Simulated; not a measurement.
**Property card for CSO**

Computed with DFT r2SCAN, scalar-relativistic, plane waves, PAW.

Cutoff 500 eV; k points 6×6×6 on the computed 3-atom cell (Γ-centred); Gaussian smearing, width 0.02 eV; no spin polarisation.

The structure is relaxed at this level of theory with its symmetry kept. Whether it is the stable form of this composition wasn't checked.

```cif
data_structure
_symmetry_space_group_name_H-M 'P 1'
_symmetry_Int_Tables_number 1
_cell_length_a 4.1392
_cell_length_b 4.1392
_cell_length_c 4.1312
_cell_angle_alpha 98.951
_cell_angle_beta 98.951
_cell_angle_gamma 99.014
_cell_volume 67.87
loop_
_atom_site_label
_atom_site_type_symbol
_atom_site_fract_x
_atom_site_fract_y
_atom_site_fract_z
_atom_site_occupancy
C1 C 0.58096 0.58096 0.25011 1
S1 S 0.31882 0.31882 0.98808 1
O1 O 0.77603 0.77603 0.44509 1
```

* Space group: R3m (No. 160)
* Volume per atom: 22.62 Å³
* Formation energy from the elements' standard states (uncorrected): -0.537 eV/atom
* Generalised Kohn–Sham band gap: 5.25 eV, indirect from A to (-0.089, 0.109, -0.083) (the valley at (-0.107, 0.000, 0.107) lies within 0.03 eV, so the order isn't resolved)
* Löwdin character of the top 1 eV of the valence band: S 3p 72 %, O 2p 22 %
* Löwdin character of the lowest 1 eV of the conduction band: C 2p 47 %, S 3p 21 %, O 2p 21 %, unprojected 10 %
* Electron masses at the edge by Cartesian direction of the computed cell, whose vectors are (2.688, -3.148, -0.010), (2.688, 3.148, -0.010), (-0.975, 0.000, 4.014) Å (m_e; degenerate bands sorted by energy; no spin-orbit coupling): x: 1.4; y: 2.1; z: 1.9
* Hole masses at the edge by Cartesian direction of the computed cell, whose vectors are (2.688, -3.148, -0.010), (2.688, 3.148, -0.010), (-0.975, 0.000, 4.014) Å (m_e; degenerate bands sorted by energy; no spin-orbit coupling): x: 4.1; y: 4.0; z: 4.2
* Bulk modulus: 4.0 GPa
* Its pressure derivative: 7.8
* Bader charges (e): C (1 in the cell) 0.58, S (1 in the cell) 0.59, O (1 in the cell) -1.16

Each cell of CSO holds molecules, and where no dispersion correction was added their binding is poorly described.

Cost: 8 runs of about 11 core-minutes in all, on Arm Neoverse V1 (shared hosts).